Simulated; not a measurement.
## MnPd under changes of volume

One of the cells (14.837 Å³/atom); the others are scaled copies at fixed shape and fractional positions:

```
Pd Mn
1.0
     2.87700    0.00000    0.00000
     0.00000    2.87700    0.00000
     0.00000    0.00000    3.58500
Pd Mn
1 1
Direct
  0.50000 0.50000 0.50000
  0.00000 0.00000 0.00000
```

* Program: an electronic-structure code
* Functional: PBEsol
* Potentials or basis: all-electron LAPW, scalar-relativistic
* Cutoff: 262 eV (chosen from the basis error)
* Basis error allowed: 0.001 eV/atom
* k mesh: 9 × 9 × 8
* Occupations: fermi-dirac, width 0.05 eV
* Spin: collinear spin, ferromagnetic start
* Starting moments: [0.0, 4.0] μB

| volume (Å³/atom) | energy over the lowest point (meV/atom) | pressure (GPa) | moment (μB per cell) |
| --- | --- | --- | --- |
| 13.947 | ? | ? | ? |
| 14.243 | 0.30 | 1.7 | 4.33 |
| 14.540 | 0.00 | -1.5 | 4.36 |
| 14.837 | 5.32 | -4.3 | 4.38 |
| 15.133 | 15.60 | -6.8 | 4.40 |
| 15.430 | 30.30 | -9.0 | 4.42 |
| 15.727 | 48.91 | -11.0 | 4.44 |

**Question.** What does the run at 13.947 Å³/atom give?

**Answer.** Energy over the lowest point 6.87 meV/atom; pressure 5.2 GPa; moment 4.29 μB per cell.

Worked out: A Birch-Murnaghan fit of order 3 (a polynomial in V^(-2/3)) to the other rows has its minimum at 14.40 Å³/atom with B0 = V·E''(V) = 156 GPa and B' = 4.9 at fixed shape and positions, which overstates the stiffness. It gives 6.94 meV/atom at 13.947 Å³/atom, against the run's 6.87, and -dE/dV = 5.4 GPa, against 5.2. A straight line through the other rows of the moment, of slope 0.0722 μB per Å³/atom, extrapolates to 4.31 μB, against the run's 4.29.

Energies are extrapolated to zero smearing.

Time and hardware: 7 timed runs behind this (PBEsol single point; inputs of 2 atoms) needed 31 to 33 s of wall time each (median 33 s), on 2 threads of Arm Neoverse V1. Launch command: `dft run input.yaml --threads 2 --pin off --max-ram 6144MiB --backend cpu --events-out ev --progress --plain --runs-dir out`. The hosts were shared, and the program was a development build.
